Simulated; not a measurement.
# Ca3NbGa3Si2O14: field gradients at two levels of theory

Cell: a Materials Project structure (computed, not necessarily an observed phase).

Space group P321 (No. 150); a = 8.2044, c = 5.0376 Å, γ = 120.00°.

```csv
site,Wyckoff,site symmetry,x,y,z
Ca,3e,.2.,0.5739,0.0000,0.0000
Nb,1a,32.,0.0000,0.0000,0.0000
Ga,3f,.2.,0.2537,0.0000,0.5000
Si,2d,3..,0.3333,0.6667,0.5434
O10,2d,3..,0.3333,0.6667,0.2235
O12,6g,1,0.1429,0.2259,0.2369
O18,6g,1,0.4776,0.1555,0.3153
```

One atom of each set is listed.

First run. Computed with an electronic-structure code: DFT, PBE, plane waves and PAW, scalar-relativistic, 420 eV cutoff, Γ-centred 3×3×5 k-points, Fermi–Dirac smearing 0.02 eV.

```tsv
site	V_zz (10²¹ V/m²)	η
Ca	-1.37	0.64
Nb	-4.74	0.00
Ga	-4.45	0.19
Si	-2.94	0.00
O10	3.96	0.00
O12	5.83	0.24
O18	6.24	0.70
```

Second run. The same atoms and settings, except that the functional is r2SCAN and the cutoff is 500 eV.

Problem. Given the first result, estimate the second.

Solution. 

```tsv
site	V_zz	η	change of V_zz
Ca	-1.47	0.62	-0.10
Nb	-4.61	0.00	+0.13
Ga	-4.65	0.20	-0.20
Si	-3.03	0.00	-0.09
O10	3.89	0.00	-0.07
O12	5.66	0.22	-0.17
O18	6.10	0.69	-0.14
```

The largest change of V_zz is on Ga, from -4.45 to -4.65. In per cent, |V_zz| changes by +7 on Ca, -3 on Nb, +4 on Ga, +3 on Si, -3 to -2 on O (all sites that start above 0.5).

Without spin–orbit coupling (the program notes it for Nb) the gradients can shift by some per cent, and by up to a factor of two, as the program warns.
For the first run: The largest force is 0.4 eV/Å, so the atoms aren't at the calculated equilibrium and relaxing them would move these values.
For the second run: At this cell the r2SCAN pressure is -6 GPa, so with r2SCAN the cell would shrink if it were relaxed. The entry's cell may itself be off. The largest force is 0.6 eV/Å, so the atoms aren't at the calculated equilibrium and relaxing them would move these values.

Timing: of two timed runs behind this (inputs of 23 atoms), the shorter took 70 s of wall time and the longer 2.2 min, on one thread of Arm Neoverse V1. Launch command: `dft run input.yaml --threads 1 --pin off --max-ram 2560MiB --backend cpu --events-out ev --progress --plain --runs-dir out`. The hosts were shared, and the program was a development build.
